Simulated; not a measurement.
The system is SnPt3.

```
Pt Sn
1.0
     4.00000    0.00000    0.00000
     0.00000    4.00000    0.00000
     0.00000    0.00000    4.00000
Pt Sn
3 1
Direct
  0.50000 0.50000 0.00000
  0.50000 0.00000 0.50000
  0.00000 0.50000 0.50000
  0.00000 0.00000 0.00000
```

```yaml
Program: an electronic-structure code
Task: single point
Functional: PBEsol
Potentials_or_basis: built-in PAW
Cutoff: "420 eV (not typed: the program's choice for these potentials)"
k_mesh: 7 × 7 × 7
Occupations: fermi-dirac, width 0.05 eV
Spin: no spin polarisation
```

On this cell: pressure 1.1 GPa; largest force zero by symmetry; band gap on the k mesh none (metal or under the smearing width).

The same run follows on a disturbed copy (atoms moved at random, drawn with an rms of 0.05 Å):

```
CELL_PARAMETERS angstrom
4.00000 0.00000 0.00000
0.00000 4.00000 0.00000
0.00000 0.00000 4.00000
ATOMIC_POSITIONS crystal
Pt 0.50540 0.49713 0.01157
Pt 0.50734 0.00781 0.50429
Pt 0.00243 0.50463 0.49283
Sn 0.99318 0.00431 0.99169
```

Question: What does the disturbed cell give?

Answer: The energy (extrapolated to zero smearing) moves by +9.0 meV/atom; pressure 1.5 GPa; largest force 0.673 eV/Å; band gap on the k mesh none (metal or under the smearing width).

Forces on the atoms (eV/Å):
```
Pt  -0.286  0.325 -0.515
Pt  -0.337 -0.323  0.069
Pt   0.265  0.134  0.364
Sn   0.358 -0.135  0.082
```

Stress tensor (GPa, compression positive):
```
 1.65 -0.08  0.26
-0.08  1.28 -0.06
 0.26 -0.06  1.70
```

Caveats: the PAW data sets come from PBE, with cores solved anew for the run's functional, which leaves a small shift of forces and pressure.

Timing: of two timed runs behind this (PBEsol single point; inputs of 4 atoms), the shorter took 3.1 s of wall time and the longer 32 s, on one thread of Intel Xeon at 2.3 GHz. Launch command: `dft run input.yaml --threads 1 --pin off --max-ram 3584MiB --backend cpu --events-out ev --progress --plain --runs-dir out`. The hosts were shared, so the times are rough. The program was a development build.
